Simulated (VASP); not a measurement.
## TiRh under changes of volume

One of the cells (14.499 Å³/atom); the others are scaled copies at fixed shape and fractional positions:

```xyz
2
Lattice="3.0723 0.0000 0.0000 0.0000 3.0723 0.0000 0.0000 0.0000 3.0723" Properties=species:S:1:pos:R:3 pbc="T T T"
Rh    0.0000    0.0000    0.0000
Ti    1.5361    1.5361    1.5361
```

The cell comes from a database or a generator and needn't be the stable form of this composition.

* Program: VASP 6.6.1
* Functional: PBEsol
* Potentials or basis: VASP PAW PBE potentials, release 64 (Rh_pv, Ti_sv)
* Cutoff: 520 eV
* k mesh: 8 × 8 × 8
* Occupations: fermi-dirac, width 0.05 eV
* Spin: no spin polarisation

| volume (Å³/atom) | energy over the lowest point (meV/atom) | pressure (GPa) |
| --- | --- | --- |
| 13.919 | 16.17 | 9.2 |
| 14.209 | ? | ? |
| 14.499 | 0.00 | -0.1 |
| 14.789 | 3.70 | -4.1 |
| 15.079 | 14.20 | -7.6 |

Question: What does the run at 14.209 Å³/atom give?

Answer: Energy over the lowest point 3.86 meV/atom; pressure 4.3 GPa.

Worked out: A Birch-Murnaghan fit of order 2 (a polynomial in V^(-2/3)) to the other rows has its minimum at 14.50 Å³/atom with B0 = V·E''(V) = 209 GPa. It gives 3.91 meV/atom at 14.209 Å³/atom, against the run's 3.86, and -dE/dV = 4.4 GPa, against 4.3.

Energies are extrapolated to zero smearing.

Caveats: the PAW data sets were made with another functional, which shifts forces and pressure a little.

Run times: 5 timed runs behind this (PBEsol equation of state; inputs of 2 atoms) took 15 to 18 s of wall time each (median 16 s), on one MPI rank of Intel Xeon Platinum 8259CL (Skylake/Cascade Lake). Launch command: `mpirun -np 1 vasp_std > vasp.out`. The hosts were shared, so the times are rough.
